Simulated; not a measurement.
Input and command of a calculation (plane waves; scalar-relativistic PAW potentials unless the input names others):

```yaml
crystal:
  lattice:
    - [0.0, -7.6076400851, 0.0]
    - [7.6076400851, 0.0, 0.0]
    - [0.0, 0.0, 8.4487363285]
  atoms:
    - { symbol: "Y", position: [0.7137506541, 0.5138128821, 0.1321874111] }
    - { symbol: "Y", position: [0.2638128821, -0.0362493459, 0.1321874111] }
    - { symbol: "Y", position: [0.7559690048, 0.0059690048, 0.1411198662] }
    - { symbol: "Y", position: [0.125, 0.375, 1.0] }
    - { symbol: "Y", position: [0.5362493459, 0.2361871179, 0.8678125889] }
    - { symbol: "Y", position: [-0.0138128821, 0.7862493459, 0.8678125889] }
    - { symbol: "Y", position: [0.4940309952, 0.7440309952, 0.8588801338] }
    - { symbol: Br, position: [0.2663081214, -0.0279402182, 0.6580708493] }
    - { symbol: Br, position: [0.7493792633, -0.0006207367, 0.6665294962] }
    - { symbol: Br, position: [0.218463585, 0.468463585, 0.6831156311] }
    - { symbol: Br, position: [0.7220597818, 0.5163081214, 0.6580708493] }
    - { symbol: Br, position: [0.031536415, 0.281536415, 0.3168843689] }
    - { symbol: Br, position: [0.5279402182, 0.2336918786, 0.3419291507] }
    - { symbol: Br, position: [-0.0163081214, 0.7779402182, 0.3419291507] }
    - { symbol: Br, position: [0.5006207367, 0.7506207367, 0.3334705038] }
    - { symbol: O, position: [0.4928873668, 0.4924064892, -0.0200788201] }
    - { symbol: O, position: [0.9422042203, 0.5577957797, 0.0] }
    - { symbol: O, position: [0.5176561717, -0.0176561717, 0.0] }
    - { symbol: O, position: [1.0075935108, 0.0071126332, 0.0200788201] }
    - { symbol: O, position: [0.3077957797, 0.1922042203, 0.0] }
    - { symbol: O, position: [0.7571126332, 0.2575935108, 0.0200788201] }
    - { symbol: O, position: [0.2424064892, 0.7428873668, -0.0200788201] }
    - { symbol: O, position: [0.7323438283, 0.7676561717, 0.0] }
total_charge: -3
basis:
  ecutwfc: 420
kpoints:
  mp_grid: { grid: [4, 4, 2] }
hamiltonian:
  xc: gga
scf:
  occupations: { method: gaussian, width: 0.05 }
  max_iter: 50
output:
  forces: true
  eigenvalues: true
  stress: true
```

```bash
dft run input.yaml --threads 4 --pin off --max-ram 9216MiB --backend cpu --events-out ev --progress --plain --runs-dir out
```

**Question.** What is wrong with this input?

**Answer.** The program refuses it, because of an unknown functional (hamiltonian.xc: "pbesol" → "gga"). With the sound run's settings it is accepted.

Abridged log:
```
Error: YAML parse error: error: line 36 column 7: hamiltonian.xc: unknown variant `gga`, expected one of `lda`, `lda-pw`, `pw92`, `pbe`, `pbesol`, `rpbe`, `revpbe`, `blyp`, `pbe0`, `revpbe0`, `b3lyp`, `b3lyp5`, `hse06`, `wpbeh`, `hiss`, `lc_wpbe`, `cam_b3lyp`, `hf`, `r2scan`, `r2scanh`, `r2scan0`, `r2scan50`
  --> <input>:36:7
   |
34 |   mp_grid: { grid: [4, 4, 2] }
35 | hamiltonian:
36 |   xc: gga
   |       ^ hamiltonian.xc: unknown variant `gga`, expected one of `lda`, `lda-pw`, `pw92`, `pbe`, `pbesol`, `rpbe`, `revpbe`, `blyp`, `pbe0`, `revpbe0`, `b3lyp`, `b3lyp5`, `hse06`, `wpbeh`, `hiss`, `lc_wpbe`, `cam_b3lyp`, `hf`, `r2scan`, `r2scanh`, `r2scan0`, `r2scan50`
37 | scf:
38 |   occupations: { method: gaussian, width: 0.05 }
   |
```